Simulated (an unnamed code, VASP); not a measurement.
Cr in VASP and in the unnamed code

File INCAR:

```
  PREC = Accurate
  ENCUT = 520
  EDIFF = 1E-7
  ISMEAR = 0
  SIGMA = 0.15
  LREAL = False
  LASPH = True
  NELM = 100
  ALGO = Fast
  ISIF = 2
  LWAVE = False
  LCHARG = True
  GGA = PE
  LELF = True
  LVHAR = True
  NBANDS = 12
```

File KPOINTS:

```
Automatic mesh
0
Gamma
  24 24 24
```

File POSCAR:

```
Cr
1.0
   -1.4996280000      1.4996280000      1.4419500000
    1.4996280000     -1.4996280000      1.4419500000
    1.4996280000      1.4996280000     -1.4419500000
Cr
1
Direct
    0.0000000000      0.0000000000      0.0000000000
```

Input for the unnamed code:

```yaml
crystal:
  lattice:
    - [-1.499628, 1.499628, 1.44195]
    - [1.499628, -1.499628, 1.44195]
    - [1.499628, 1.499628, -1.44195]
  atoms:
    - { symbol: Cr, position: [0.0, 0.0, 0.0] }
basis:
  ecutwfc: 420
kpoints:
  mp_grid: { grid: [24, 24, 24] }
hamiltonian:
  xc: pbe
scf:
  occupations: { method: gaussian, width: 0.15 }
output:
  forces: true
  stress: true
  eigenvalues: true
```

Change from the starting cell: strain +0.040 along x and y, +0.000 along z, atoms carried along.

Alike in both runs: task single point; functional PBE; k mesh 24 × 24 × 24; occupations gaussian, width 0.15 eV; no spin polarisation.

```csv
,VASP,unnamed code
version,VASP 6.6.1,unnamed code
potentials or method,"VASP PAW PBE potentials, release 64 (Cr_pv)","scalar-relativistic, plane waves, PAW"
plane-wave cutoff (eV),520,420
valence electrons in the cell,12,14
```

|  | VASP | unnamed code | unnamed code less VASP |
| --- | --- | --- | --- |
| gap on the k mesh at the Fermi level (eV) | none | none | - |
| pressure (GPa) | -23.4 | -23.1 | +0.31 |
| largest component of the traceless stress (GPa) | 7.02 | 7.08 | +0.053 |

A gap of «none» marks a metal or a gap that the smearing closes. The functional is the same, so the differences come from potentials, cutoffs and numerics. The two sets of potentials don't hold the same shells in valence.

Caveats: so large a pressure means that the cell lies far from this level's equilibrium, or that cutoff or potentials fall short (VASP); the run has no spin polarisation. Spin polarisation is off, so any magnetic state and its effect on volume and gap are missing.

Time and hardware:

- unnamed code: 6.4 s of wall time on 1 thread of an Arm Neoverse V2, started by `dft run input.yaml --threads 1 --pin off --max-ram 2560MiB --backend cpu --events-out ev --progress --plain --runs-dir out`.

Each time is that of a single run on a shared host, so it is rough. A run may also have computed things that aren't shown. The unnamed code was a development build.
